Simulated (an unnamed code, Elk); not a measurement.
# Core levels against volume in ZnS

```
CELL_PARAMETERS angstrom
0.00000 2.70465 2.70465
2.70465 0.00000 2.70465
2.70465 2.70465 0.00000
ATOMIC_POSITIONS crystal
Zn 0.00000 0.00000 0.00000
S 0.75000 0.75000 0.75000
```

Atom numbers follow the list: Zn1, S2.

The conventional cell has a = 5.409 Å, b = 5.409 Å, c = 5.409 Å, α = 90.00°, β = 90.00°, γ = 90.00°. Zn (atom 1) is surrounded by 4 S at 2.34 Å. S (atom 2) is surrounded by 4 Zn at 2.34 Å.

The cell is COD entry 9000107, as deposited and not checked against the literature; nothing was relaxed.

Method: DFT, PBE, all-electron APW+lo, Dirac cores, scalar-relativistic bands in Elk 11.2.3 with local patches.

The runs use a Γ-centred 9×9×9 k mesh, Fermi–Dirac smearing of 0.0272 eV, R·Kmax = 8 on the mean sphere radius, lmax = 10, no spin polarisation; local orbitals for empty d or f shells were added to the species files; the unnamed code's LAPW agrees with Elk's plain run of this crystal within 0.15 eV in the gap (where the two part, Elk's levels and gaps are left out).

The cell is scaled evenly. Fractional coordinates are held (clamped ions).

Sphere radii are held at Zn 2.12, S 1.94 bohr; cores are solved by the Dirac equation on point nuclei.

Only quantities that a quadratic follows smoothly over the whole series are listed; rougher ones are left out.

```csv
ln(V/Vcell),Zn 3s below the valence top (eV),S 2p3/2 below the valence top (eV)
-0.0619,125.022,149.140
-0.0408,124.959,149.101
-0.0202,124.901,149.066
-0.0101,124.875,149.048
0.0000,124.849,149.032
0.0198,124.802,149.000
0.0392,124.760,148.971
0.0583,124.722,148.944
```

Fit the series: how does the valence top move against each core level?

Least-squares fits y = p0 + p1 x + p2 x² to the rows give Zn 3s below the valence top (eV): p1 = -2.48, p2 = 5.1; S 2p3/2 below the valence top (eV): p1 = -1.62, p2 = 2. Were the core levels fixed on an absolute scale, p1 would be the deformation potential of the valence top; they shift too, and differently on each atom.

One run, at ln(V/Vcell) = 0.0100, is withheld. Predict its row.

The fits give 124.825, 149.016; the run gave 124.825, 149.016.

Wall times with 2 atoms in the input: unnamed code, 17 s, on one thread of Arm Neoverse N1 or Intel Xeon Platinum 8259CL (Skylake/Cascade Lake), where recorded. Time covers all that its run computed. Some hosts were shared, and the unnamed code was a development build.
